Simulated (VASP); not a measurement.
# SnS (F-43m) in VASP: further runs

Runs on SnS. Level: PBEsol. Tasks: single point.

All numbers are computed with VASP 6.6.1; they aren't measurements. Logs are shortened: lines on timing, memory, paths and dates and some standing lists are left out, and cuts for length are marked.

**1. The structure**

It takes space group F-43m (No. 216, cubic). The conventional cell has a = 6.530 Å, b = 6.530 Å, c = 6.530 Å, α = 90.00°, β = 90.00°, γ = 90.00°. Around Sn (site symmetry -43m) lie 4 S at 2.83 Å. Around S (site symmetry -43m) lie 4 Sn at 2.83 Å.

Measurements of this composition are mostly on another form, of space group No. 62.

**2. Single point, PBEsol, spin-orbit coupling, no magnetisation**

INCAR reads:

```
PREC = Accurate
ENCUT = 650
EDIFF = 1E-7
ISMEAR = 0
SIGMA = 0.02
LREAL = F
LASPH = T
NELM = 100
ALGO = Normal
ISIF = 2
LWAVE = F
LCHARG = F
MAGMOM = 0 0 0 0 0 0
LORBIT = 11
LSORBIT = T
GGA_COMPAT = F
GGA = PS
NBANDS = 36
```

KPOINTS reads:

```
Automatic mesh
0
Gamma
  4 4 4
```

POSCAR reads:

```
SnS
1.0
    0.0000000000      3.2651420000      3.2651420000
    3.2651420000      0.0000000000      3.2651420000
    3.2651420000      3.2651420000      0.0000000000
Sn S
1 1
Direct
    0.0000000000      0.0000000000      0.0000000000
    0.2500000000      0.2500000000      0.2500000000
```

Potentials or basis: VASP PAW PBE potentials, release 64 (Sn_d, S).

Launch:

```console
cat potpaw_PBE.64/Sn_d/POTCAR potpaw_PBE.64/S/POTCAR > POTCAR
mpirun -np 1 vasp_ncl > vasp.out
```

OUTCAR:

```text
PREC = Accurate
   ENCUT = 650
   EDIFF = 1E-7
   ISMEAR = 0
   LREAL = F
   LASPH = T
   NELM = 100
   ISIF = 2
   LORBIT = 11
   LSORBIT = T
   GGA = PS

 Found     10 irreducible k-points:

 Following reciprocal coordinates:
            Coordinates               Weight
  0.000000  0.000000  0.000000      1.000000
  0.250000  0.000000  0.000000      4.000000
 -0.250000  0.000000  0.000000      4.000000
  0.500000  0.000000  0.000000      4.000000
  0.250000  0.250000  0.000000      6.000000
  0.500000  0.250000  0.000000     12.000000
   k-points           NKPTS =     10   k-points in BZ     NKDIM =     10   number of bands    NBANDS=     36
   number of dos      NEDOS =    301   number of ions     NIONS =      2
   total plane-waves  NPLWV =  64000
   dimension x,y,z NGX =    40 NGY =   40 NGZ =   40
   dimension x,y,z NGXF=    80 NGYF=   80 NGZF=   80
   ions per type =               1   1
   NGX,Y,Z   is equivalent  to a cutoff of  14.40, 14.40, 14.40 a.u.
   NGXF,Y,Z  is equivalent  to a cutoff of  28.80, 28.80, 28.80 a.u.
 SYSTEM =  unknown system
   PREC   = accura    normal or accurate (medium, high low for compatibility)
   ISTART =      0    job   : 0-new  1-cont  2-samecut
   ICHARG =      2    charge: 1-file 2-atom 10-const
   ISPIN  =      1    spin polarized calculation?
   LNONCOLLINEAR =      T non collinear calculations
   LSORBIT =      T    spin-orbit coupling
   LASPH  =      T    aspherical Exc in radial PAW
   ENCUT  =  650.0 eV  47.77 Ry    6.91 a.u.   9.60  9.60  9.60*2*pi/ulx,y,z
   NELM   =    100;   NELMIN=  2; NELMDL= -5     # of ELM steps
   EDIFF  = 0.1E-06   stopping-criterion for ELM
   LREAL  =      F    real-space projection
   EDIFFG = 0.1E-05   stopping-criterion for IOM
   NSW    =      0    number of steps for IOM
   IBRION =     -1    ionic relax: 0-MD 1-quasi-New 2-CG
   NFREE  =      0    steps in history (QN), initial steepest desc. (CG)
   ISIF   =      2    stress and relaxation
   ISYM   =      2    0-nonsym 1-usesym 2-fastsym
   POTIM  = 0.5000    time-step for ionic-motion
   TEBEG  =    0.0;   TEEND  =   0.0 temperature during run
   PSTRESS=    0.0 pullay stress
   NELECT =      20.0000    total number of electrons
   NUPDOWN=      -1.0000    fix difference up-down
   EMIN   =  10.00;   EMAX   =-10.00  energy-range for DOS
   EFERMI =   0.00;   METHOD = LEGACY
   ISMEAR =     0;   SIGMA  =   0.02  broadening in eV -4-tet -1-fermi 0-gaus
   EFERMI_NEDOS =   21; number of points for ismear=-14 and -15
   IALGO  =     38    algorithm
   IMIX   =      4    mixing-type and parameters
     AMIX     =   0.40;   BMIX     =  1.00
     AMIX_MAG =   1.60;   BMIX_MAG =  1.00
  volume/ion in A,a.u.               =      34.81       234.91
  Fermi-wavevector in a.u.,A,eV,Ry     =   1.080205  2.041291 15.875854  1.166842
  Thomas-Fermi vector in A             =   2.216190
   LORBIT       =     11    0 simple, 1 ext, 2 COOP (PROOUT), +10 PAW based schemes
   GGA     = PS    functional components
   LHFCALC =     F    Hartree Fock is set to
   AEXX    =    0.0000 exact exchange contribution
   IVDW    =     0    specifies the selected vdW correction
   LEPSILON=     F    determine dielectric tensor
   LRPA    =     F    only Hartree local field effects (RPA)
 Gauss-broadening in eV      SIGMA  =   0.02
  energy-cutoff  :      650.00
  volume of cell :       69.62
 maximum number of plane-waves:      5370
 NGX is ok and might be reduce to    40
   NGX = 19   NGY = 19   NGZ = 19

 number of electron      20.0000002 magnetization      -0.0000000     -0.0000000     -0.0000000

 number of electron      20.0000002 magnetization       0.0000000     -0.0000000     -0.0000000

 number of electron      20.0000002 magnetization       0.0000000      0.0000000      0.0000000

 number of electron      20.0000002 magnetization       0.0000000     -0.0000000      0.0000000

 Free energy of the ion-electron system (eV)
  ---------------------------------------------------
  ext. energy  EPLUGINS =         0.00000000
  ---------------------------------------------------
  free energy    TOTEN  =        -8.87994243 eV

  energy without entropy =       -8.87986659  energy(sigma->0) =       -8.87990451

 E-fermi :   3.3249     XC(G=0):  -8.1455

 val. band max:        3.2924203899   @ k =  -0.2500   0.5000   0.2500
 cond. band min:       3.3573559120   @ k =   0.5000   0.5000   0.0000
 fundamental gap:      0.0649355220
 Fermi energy:         3.3248881517

 k-point     1 :       0.0000    0.0000    0.0000
  band No.  band energies     occupation
      1     -18.8961      1.00000
      2     -18.8961      1.00000
      3     -18.8961      1.00000
      4     -18.8961      1.00000
      5     -17.8676      1.00000
      6     -17.8676      1.00000
[... 24 lines left out ...]
     31      10.9987      0.00000
     32      10.9987      0.00000

 k-point     2 :       0.2500    0.0000    0.0000
  band No.  band energies     occupation
      1     -18.8960      1.00000
      2     -18.8954      1.00000
      3     -18.8953      1.00000
      4     -18.8953      1.00000
      5     -17.8666      1.00000
      6     -17.8666      1.00000
[... 24 lines left out ...]
     31      10.2649      0.00000
     32      10.2866      0.00000

 k-point     3 :      -0.2500    0.0000    0.0000
  band No.  band energies     occupation
      1     -18.8960      1.00000
      2     -18.8954      1.00000
      3     -18.8953      1.00000
      4     -18.8953      1.00000
      5     -17.8666      1.00000
      6     -17.8666      1.00000
[... 24 lines left out ...]
     31      10.2649      0.00000
     32      10.2866      0.00000

 k-point     4 :       0.5000    0.0000    0.0000
  band No.  band energies     occupation
      1     -18.8953      1.00000
      2     -18.8953      1.00000
      3     -18.8946      1.00000
      4     -18.8946      1.00000
      5     -17.8657      1.00000
      6     -17.8657      1.00000
[... 24 lines left out ...]
     31      11.4096      0.00000
     32      11.4096      0.00000

 k-point     5 :       0.2500    0.2500    0.0000
  band No.  band energies     occupation
      1     -18.8965      1.00000
      2     -18.8965      1.00000
      3     -18.8941      1.00000
      4     -18.8941      1.00000
      5     -17.8674      1.00000
      6     -17.8674      1.00000
[... 24 lines left out ...]
     31      11.6667      0.00000
     32      11.6667      0.00000

 k-point     6 :       0.5000    0.2500    0.0000
  band No.  band energies     occupation
      1     -18.8975      1.00000
      2     -18.8955      1.00000
      3     -18.8935      1.00000
      4     -18.8924      1.00000
      5     -17.8695      1.00000
      6     -17.8643      1.00000
[... 24 lines left out ...]
     31      11.7661      0.00000
     32      11.7682      0.00000

 [... further k-points ...]

 [bands above 32 left out]

------------------------ aborting loop because EDIFF is reached ----------------------------------------

  FORCE on cell =-STRESS in cart. coord.  units (eV):
  Direction    XX          YY          ZZ          XY          YZ          ZX
  --------------------------------------------------------------------------------------
  -------------------------------------------------------------------------------------
  Total       -0.8068970     -0.8068970     -0.8068970     -0.0000000      0.0000000     -0.0000000
  in kB      -18.5691685    -18.5691685    -18.5691685     -0.0000000      0.0000000     -0.0000000
  external PRESSURE =     -18.5691685 kB  Pullay stress =       0.0000000 kB

 VOLUME and BASIS-vectors are now :
 -----------------------------------------------------------------------------
  energy-cutoff  :      650.00
  volume of cell :       69.62
      direct lattice vectors                 reciprocal lattice vectors
     0.000000000  3.265142000  3.265142000    -0.153132697  0.153132697  0.153132697
     3.265142000  0.000000000  3.265142000     0.153132697 -0.153132697  0.153132697
     3.265142000  3.265142000  0.000000000     0.153132697  0.153132697 -0.153132697

 POSITION                                       TOTAL-FORCE (eV/Angst)
 -----------------------------------------------------------------------------------
      0.00000      0.00000      0.00000        -0.000000     -0.000000     -0.000000
      1.63257      1.63257      1.63257         0.000000      0.000000      0.000000
 -----------------------------------------------------------------------------------
    total drift:                               -0.000000     -0.000000     -0.000000

  FREE ENERGIE OF THE ION-ELECTRON SYSTEM (eV)
  ---------------------------------------------------
  free  energy   TOTEN  =        -8.8799424259 eV

  energy  without entropy=       -8.8798665870  energy(sigma->0) =       -8.87990451

 Spin-Orbit-Coupling matrix elements

 Ion:    1  E_soc:     -0.0817918
 l=   1
     0.0000000    -0.0074915    -0.0074915
    -0.0074915     0.0000000    -0.0074915
    -0.0074915    -0.0074915     0.0000000
 l=   2
     0.0000000    -0.0012389     0.0000000    -0.0012389    -0.0049016
    -0.0012389     0.0000000    -0.0036762    -0.0012389    -0.0012254
     0.0000000    -0.0036762     0.0000000    -0.0036762     0.0000000
    -0.0012389    -0.0012389    -0.0036762     0.0000000    -0.0012254
    -0.0049016    -0.0012254     0.0000000    -0.0012254     0.0000000
 l=   3
     0.0000000     0.0000000     0.0000000     0.0000000     0.0000000     0.0000000     0.0000000
     0.0000000     0.0000000     0.0000000     0.0000000     0.0000000     0.0000000     0.0000000
     0.0000000     0.0000000     0.0000000     0.0000000     0.0000000     0.0000000     0.0000000
     0.0000000     0.0000000     0.0000000     0.0000000     0.0000000     0.0000000     0.0000000
     0.0000000     0.0000000     0.0000000     0.0000000     0.0000000     0.0000000     0.0000000
     0.0000000     0.0000000     0.0000000     0.0000000     0.0000000     0.0000000     0.0000000
     0.0000000     0.0000000     0.0000000     0.0000000     0.0000000     0.0000000     0.0000000

 Ion:    2  E_soc:     -0.0032818
 l=   1
     0.0000000    -0.0005470    -0.0005470
    -0.0005470     0.0000000    -0.0005470
    -0.0005470    -0.0005470     0.0000000
 l=   2
     0.0000000     0.0000000     0.0000000     0.0000000     0.0000000
     0.0000000     0.0000000     0.0000000     0.0000000     0.0000000
     0.0000000     0.0000000     0.0000000     0.0000000     0.0000000
     0.0000000     0.0000000     0.0000000     0.0000000     0.0000000
     0.0000000     0.0000000     0.0000000     0.0000000     0.0000000
 l=   3
     0.0000000     0.0000000     0.0000000     0.0000000     0.0000000     0.0000000     0.0000000
     0.0000000     0.0000000     0.0000000     0.0000000     0.0000000     0.0000000     0.0000000
     0.0000000     0.0000000     0.0000000     0.0000000     0.0000000     0.0000000     0.0000000
     0.0000000     0.0000000     0.0000000     0.0000000     0.0000000     0.0000000     0.0000000
     0.0000000     0.0000000     0.0000000     0.0000000     0.0000000     0.0000000     0.0000000
     0.0000000     0.0000000     0.0000000     0.0000000     0.0000000     0.0000000     0.0000000
     0.0000000     0.0000000     0.0000000     0.0000000     0.0000000     0.0000000     0.0000000

 total charge

# of ion       s       p       d       tot
------------------------------------------
    1        1.413   0.633   9.975  12.021
    2        1.365   2.273   0.000   3.637
--------------------------------------------------
tot          2.777   2.906   9.975  15.658

 magnetization (x)

# of ion       s       p       d       tot
------------------------------------------
    1       -0.000   0.000  -0.000  -0.000
    2        0.000   0.000   0.000   0.000
--------------------------------------------------
tot         -0.000   0.000  -0.000  -0.000

 magnetization (y)

# of ion       s       p       d       tot
------------------------------------------
    1       -0.000  -0.000  -0.000  -0.000
    2        0.000   0.000   0.000   0.000
--------------------------------------------------
tot         -0.000   0.000  -0.000  -0.000

 magnetization (z)

# of ion       s       p       d       tot
------------------------------------------
    1       -0.000  -0.000  -0.000  -0.000
    2       -0.000  -0.000   0.000  -0.000
--------------------------------------------------
tot         -0.000  -0.000  -0.000  -0.000
```

Wall time 47 s (1 thread of Intel Xeon 6975P-C (Granite Rapids), shared host); peak memory 0.5 GiB.

These settings aren't checked as converged: the numbers below hold their error.

What came out:

* Free energy: -8.8799 eV
* Pressure: -1.9 GPa
* Valence electrons inside the program's atomic spheres: Sn 12.02; S 3.64

Caveat: the k mesh is coarse (spacing up to 0.42 Å⁻¹), so the values aren't converged; the PAW data sets were made with another functional, which shifts forces and pressure a little.

**3. Single point, PBEsol, spin-orbit coupling, no magnetisation**

Changes to INCAR since step 2:

```diff
@@ -1,3 +1,3 @@
 PREC = Accurate
-ENCUT = 650
+ENCUT = 340
 EDIFF = 1E-7
```

KPOINTS reads:

```
Automatic mesh
0
Gamma
  6 6 6
```

POSCAR is that of step 2.

Potentials or basis: VASP PAW PBE potentials, release 64 (Sn_d, S).

Launch:

```console
cat potpaw_PBE.64/Sn_d/POTCAR potpaw_PBE.64/S/POTCAR > POTCAR
mpirun -np 1 vasp_ncl > vasp.out
```

Run time: 32 s. Hardware: 1 thread of Intel Xeon 6975P-C (Granite Rapids), shared host; peak memory 0.25 GiB.

These settings aren't checked as converged: the numbers below hold their error.

What came out:

```
Free energy                                           : -8.8680 eV
Pressure                                              : -2.0 GPa
Valence electrons inside the program's atomic spheres : Sn 12.02; S 3.64
```

Caveat: the PAW data sets were made with another functional, which shifts forces and pressure a little.

**4. Single point, PBEsol, spin-orbit coupling, no magnetisation**

Changes to INCAR since step 3:

```diff
@@ -1,3 +1,3 @@
 PREC = Accurate
-ENCUT = 340
+ENCUT = 280
 EDIFF = 1E-7
```

KPOINTS reads:

```
Automatic mesh
0
Gamma
  7 7 7
```

POSCAR is that of step 3.

Launch:

```console
cat potpaw_PBE.64/Sn_d/POTCAR potpaw_PBE.64/S/POTCAR > POTCAR
mpirun -np 1 vasp_ncl > vasp.out
```

Wall time 54 s (1 thread of Intel Xeon 6975P-C (Granite Rapids), shared host); peak memory 0.26 GiB.

The run converged, but some of its settings lie outside the range that counts as converged, so its numbers aren't taken as properties of the crystal.

Results:

| Property | Result |
| --- | --- |
| Free energy | -8.8635 eV |
| Valence electrons inside the program's atomic spheres | Sn 12.01; S 3.65 |

Caveat: the cutoff is under 1.25 times the usual one of these potentials, so pressure, stress and relaxed cells hold a basis-set (Pulay) error; the PAW data sets were made with another functional, which shifts forces and pressure a little.

**5. Single point, PBEsol, spin-orbit coupling, no magnetisation**

Changes to INCAR since step 4:

```diff
@@ -1,4 +1,4 @@
 PREC = Accurate
-ENCUT = 280
-EDIFF = 1E-7
+ENCUT = 400
+EDIFF = 0.001
 ISMEAR = 0
```

KPOINTS reads:

```
Automatic mesh
0
Gamma
  6 6 6
```

POSCAR is that of step 4.

Launch:

```console
cat potpaw_PBE.64/Sn_d/POTCAR potpaw_PBE.64/S/POTCAR > POTCAR
mpirun -np 1 vasp_ncl > vasp.out
```

It took 24 s on 1 thread of Intel Xeon 6975P-C (Granite Rapids), shared host; peak memory 0.28 GiB.

The run converged, but some of its settings lie outside the range that counts as converged, so its numbers aren't taken as properties of the crystal.

What came out:

```
Free energy                                           : -8.8692 eV
Pressure                                              : -1.7 GPa
Valence electrons inside the program's atomic spheres : Sn 12.02; S 3.64
```

Caveat: the PAW data sets were made with another functional, which shifts forces and pressure a little.

**6. For comparison**

An earlier run on the cell as given: functional PBE; potentials or basis VASP PAW PBE potentials, release 64 (Sn_d, S); cutoff 520 eV; k mesh 7 × 7 × 7; occupations fermi-dirac, width 0.05 eV; no spin polarisation.

* Pressure: -0.1 GPa
* Band gap on the k mesh: 0.40 eV, indirect (least direct gap 0.81 eV)
